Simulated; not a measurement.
# Al₂Zn: enthalpy against pressure

Al₂Zn, P-3m1, a = 2.821 Å, c = 7.022 Å. The structure is a Materials Project entry; whether it is the stable form wasn't checked. The program: PBE, PAW, 420 eV, Γ-centred 18×18×6 mesh on 3 atoms, Gaussian smearing 0.10 eV; no spin polarisation. Cell and atoms are relaxed at each pressure, and no other structure is tried, so the rows at high pressure may lie past a change of phase. y is the enthalpy over the state at zero pressure; there V0 = 16.133 Å³/atom. The pressures are the targets, met within 0.02 GPa.

| P (GPa) | y (eV/atom) |
| --- | --- |
| -2.0 | -0.2042 |
| 0.0 | 0.0000 |
| 2.0 | 0.1988 |
| 5.0 | 0.4883 |
| 10.0 | 0.9522 |
| 20.0 | ? |
| 40.0 | 3.4264 |

Problem. Fit y = c1 P + c2 P² + c3 P³ to the other rows, say what c1 and c2 mean, and predict the missing value.

Solution. Least squares on the rows shown. y = 0.10062 P − 0.00059764 P² + 5.5925×10⁻⁶ P³. Since dH/dP = V, c1 is V0: 0.10062 eV/GPa × 160.2 = 16.119 Å³ against 16.133; c2 = −V0/(2B0) gives B0 = 84 GPa, where a Birch–Murnaghan fit to the volumes of the same runs (not shown) gives 75 GPa: a cubic over this range folds the higher terms into c2. Above P = −c2/(3 c3) = 36 GPa the cubic's slope, the volume, would rise with pressure, so the form fails there. At P = 20.0 the fit asked for gives 1.8181 eV/atom. The run gave 1.8262 eV/atom, so the fit is 0.0081 eV/atom too low, 0.22 % of the span of the series, against an rms of 0.0004 eV/atom on the fitted rows. With a term in P⁴ added, a fit to the same known rows predicts 1.8318 eV/atom, a smaller miss on the other side.

The mesh isn't the same in all rows (18×18×6, 18×18×8).

Time and hardware: 7 of the runs behind this (inputs of 3 atoms) needed 33 to 78 s of wall time each (median 40 s), on one thread (processor not recorded). Of these: PBE cell relaxation, 78 s. The program was a development build.
